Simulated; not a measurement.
Pressure coefficients of BeSe

```cif
data_structure
_symmetry_space_group_name_H-M 'F-43m'
_symmetry_Int_Tables_number 216
_cell_length_a 5.1679
_cell_length_b 5.1679
_cell_length_c 5.1679
_cell_angle_alpha 90.000
_cell_angle_beta 90.000
_cell_angle_gamma 90.000
_cell_volume 138.02
loop_
_atom_site_label
_atom_site_type_symbol
_atom_site_symmetry_multiplicity
_atom_site_Wyckoff_symbol
_atom_site_fract_x
_atom_site_fract_y
_atom_site_fract_z
_atom_site_occupancy
Be1 Be 4 a 0.00000 0.00000 0.00000 1
Se1 Se 4 c 0.25000 0.25000 0.25000 1
```

The runs use the primitive cell with vectors (0.000, 2.584, 2.584), (2.584, 0.000, 2.584), (2.584, 2.584, 0.000) Å, to which the k mesh refers.

Structure from Materials Project entry mp-1541 (possibly hypothetical), not relaxed further.

All numbers below come from DFT, r2SCAN, all-electron LAPW, scalar-relativistic.

Settings: a Γ-centred 8×8×8 k mesh, Fermi–Dirac smearing of 0.03 eV, basis error target 1 meV/atom, no spin polarisation.

The cell is scaled evenly with fractional coordinates held. Semilocal gaps are too small, but their slopes carry over better.

| V/V(cell) | P (GPa) | gap on the k mesh (eV) |
| --- | --- | --- |
| 0.9600 | 3.25 | 3.043 |
| 0.9800 | 1.43 | 3.088 |
| 1.0000 | -0.22 | 3.131 |
| 1.0200 | -1.72 | 3.171 |

Question: From the rows at 0.9800 and 1.0200, what is the bulk modulus at the cell's volume?

Answer: B = −ΔP/Δln V = −[(-1.72) − (1.43)]/0.04001 = 78.7 GPa.

Question: What are the gap's volume deformation potential and pressure coefficient?

Answer: dEg/dln V = (3.171 − 3.088)/0.04001 = 2.07 eV, and dEg/dP = −(dEg/dln V)/B = -26 meV/GPa: pressure narrows the gap.

Question: Predict the row at V/V(cell) = 1.0400. How far is a linear estimate of P off?

Answer: P = -3.08 GPa, gap 3.208 eV. The linear estimate P(cell) − B ln(V/V(cell)) = -3.31 GPa misses by 0.23 GPa, since the modulus falls on expansion.

Run times: 5 timed runs behind this (inputs of 2 atoms) took 8.9 to 13 s of wall time each (median 9.3 s), on one thread (processor not recorded). The program was a development build.
